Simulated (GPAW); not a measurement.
**AlAs in GPAW: the effect of functional**

AlAs:

```
As Al
1.0
     0.00000    2.83040    2.83040
     2.83040    0.00000    2.83040
     2.83040    2.83040    0.00000
As Al
1 1
Direct
  0.75000 0.75000 0.75000
  0.00000 0.00000 0.00000
```

Alike in all runs:

| Quantity | Value |
| --- | --- |
| Program | GPAW 26.7.0 |
| Task | dielectric tensor |
| Cutoff | 400 eV |
| Basis | pw |
| k mesh | 7 × 7 × 7 |
| Occupations | fermi-dirac, width 0.001 eV |
| Spin | no spin polarisation |

One run gave: dielectric constant 7.43 mean. Which functional did it use?
A. GLLB-SC
B. LDA
C. AM05
D. PBEsol
E. RPBE

A.

```csv
functional,potentials or basis,dielectric constant (mean)
LDA,the program's PAW data sets (release 1.2.1) made for this functional,8.89
AM05,PAW data sets generated in the run's folder for this functional,8.61
PBEsol,PAW data sets generated in the run's folder for this functional,8.78
RPBE,the program's PAW data sets (release 1.2.1) made for this functional,8.24
GLLB-SC,the program's PAW data sets (release 1.2.1) made for this functional,7.43
```

Caveats: the long-wavelength limit can be off by a per cent or two; a model potential gives levels but no total energy (some runs); response on these states lacks terms of the Hamiltonian (some runs).

Runs at the PBE level aren't shown here.

Timing: 5 timed runs behind this (inputs of 2 atoms) needed 99 s to 1.9 min of wall time each (median 1.7 min), on one thread of Arm Neoverse V1. The hosts were shared, so the times are rough.
